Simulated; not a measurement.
BP under changes of volume

One of the cells (11.682 Å³/atom); the others are scaled copies at fixed shape and fractional positions:

```
P B
1.0
     0.00000    2.26900    2.26900
     2.26900    0.00000    2.26900
     2.26900    2.26900    0.00000
P B
1 1
Direct
  0.75000 0.75000 0.75000
  0.00000 0.00000 0.00000
```

```yaml
Program: an electronic-structure code
Functional: r2SCAN
Potentials_or_basis: all-electron LAPW, scalar-relativistic
Cutoff: 281 eV (chosen from the basis error)
Basis_error_allowed: 0.001 eV/atom
k_mesh: 10 × 10 × 10
Occupations: fermi-dirac, width 0.05 eV
Spin: no spin polarisation
```

```csv
volume (Å³/atom),energy over the lowest point (meV/atom),pressure (GPa),gap on the mesh (eV)
10.981,23.45,11.5,1.33
11.214,9.86,7.2,1.36
11.448,?,?,?
11.682,0.00,-0.2,1.42
11.915,2.68,-3.4,1.44
12.149,9.84,-6.3,1.47
12.383,21.07,-9.0,1.49
```

Q: What does the run at 11.448 Å³/atom give?

A: Energy over the lowest point 2.23 meV/atom; pressure 3.3 GPa; gap on the mesh 1.39 eV.

Worked out: A Birch-Murnaghan fit of order 3 (a polynomial in V^(-2/3)) to the other rows has its minimum at 11.67 Å³/atom with B0 = V·E''(V) = 169 GPa and B' = 3.9. It gives 2.21 meV/atom at 11.448 Å³/atom, against the run's 2.23, and -dE/dV = 3.3 GPa, against 3.3. A straight line through the other rows of the gap, of slope 1.34 eV per unit of ln V, gives 1.39 eV, against the run's 1.39.

Energies are extrapolated to zero smearing.

A mesh can miss the band edges.

Time and hardware: 7 timed runs behind this (r2SCAN single point; inputs of 2 atoms) needed 4.9 to 5.1 s of wall time each (median 4.9 s), on one thread of Intel Xeon Platinum 8488C (Sapphire Rapids). Launch command: `dft run input.yaml --threads 1 --pin off --max-ram 3072MiB --backend cpu --events-out ev --progress --plain --runs-dir out`. The hosts were shared, so the times are rough. The program was a development build.
